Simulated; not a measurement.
## TiSi: the effect of functional

The system is TiSi.

```
CELL_PARAMETERS angstrom
1.85180 -2.15916 0.00000
1.85180 2.15916 0.00000
0.00000 0.00000 3.87854
ATOMIC_POSITIONS crystal
Ti 0.50000 0.50000 0.00000
Si 0.00000 0.00000 0.50000
```

The cell comes from a database or a generator and needn't be the stable form of this composition.

The cell isn't the ideal one: volume scaled by 1.06.

Alike in all runs:

```yaml
Program: an electronic-structure code
Task: single point
Potentials_or_basis: all-electron LAPW, scalar-relativistic
Cutoff: 230 eV (chosen from the basis error)
Basis_error_allowed: 0.001 eV/atom
k_mesh: 10 × 10 × 7
Occupations: fermi-dirac, width 0.05 eV
Spin: no spin polarisation
```

```tsv
functional	pressure (GPa)
LDA	?
PBEsol	-11.0
r2SCAN	-8.9
```

Task: What does the run with functional LDA give?

Result: Pressure -14.1 GPa.

Cost: 3 timed runs behind this (inputs of 2 atoms) took 11 to 16 s of wall time each, on one thread of Intel Xeon Platinum 8488C (Sapphire Rapids). The hosts were shared, and the program was a development build.
